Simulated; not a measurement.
Runs of the program on ZrTiN2. Symmetry: R-3m, No. 166, trigonal system. The conventional cell has a = 3.148 Å, b = 3.148 Å, c = 15.354 Å, α = 90.00°, β = 90.00°, γ = 120.00°. Around Zr (site symmetry -3m) lie 6 N at 2.28 Å. Ti (site symmetry -3m) has 6 N at 2.17 Å as nearest neighbours. N (site symmetry 3m) has 3 Ti at 2.17 Å and 3 Zr at 2.28 Å as nearest neighbours. The cell comes from a database or a generator and needn't be the stable form of this composition.

| task | level | cell | k mesh | points for each segment of the path | mesh quality | gap on the mesh (eV) | pressure (GPa) | relaxed volume (Å³/atom) | largest force (eV/Å) |
| --- | --- | --- | --- | --- | --- | --- | --- | --- | --- |
| band structure | HSE06 | as given | 8 × 8 × 8 | 4 | not flagged | none | -9.6 | - | (a) |
| single point | PBE0 | as given | 8 × 8 × 8 | - | not flagged | none | -9.6 | - | 0.18 |
| relaxation of cell and atoms | PBE0 | relaxed | 6 × 6 × 6 | - | coarse | none | 0.0 | 10.59 | - |
| relaxation of cell and atoms | HSE06 | relaxed | 6 × 6 × 6 | - | coarse | none | 0.0 | 10.59 | - |

Alike in all rows: potentials or basis built-in PAW; no spin polarisation; cutoff (eV) 420; smearing fermi-dirac 0.05 eV.

Fill in the values left out.

(a) 0.17.

Caveats: some runs use coarse meshes; the PAW data sets come from PBE, with cores solved anew for the run's functional, which leaves a small shift of forces and pressure; the thresholds are loose for stress (some runs); the plane-wave basis is chosen anew once the cell has moved, so the energies of steps on either side of that aren't comparable (some runs).

A k mesh can miss the band edges, and the runs leave out spin-orbit coupling on Zr.

A gap of «none» marks a metal or a gap under the smearing width.

Wall-clock times with 4 atoms in the input: PBE0 single point, 3.5 min; HSE06 band structure, 4.4 min; HSE06 cell relaxation, 4.9 min; PBE0 cell relaxation, 8 min. They ran on one NVIDIA H100 GPU, with 2 threads of AMD EPYC 7R13 (Zen 3). This isn't a like-for-like benchmark. The hosts were shared with other jobs. The program was a development build.
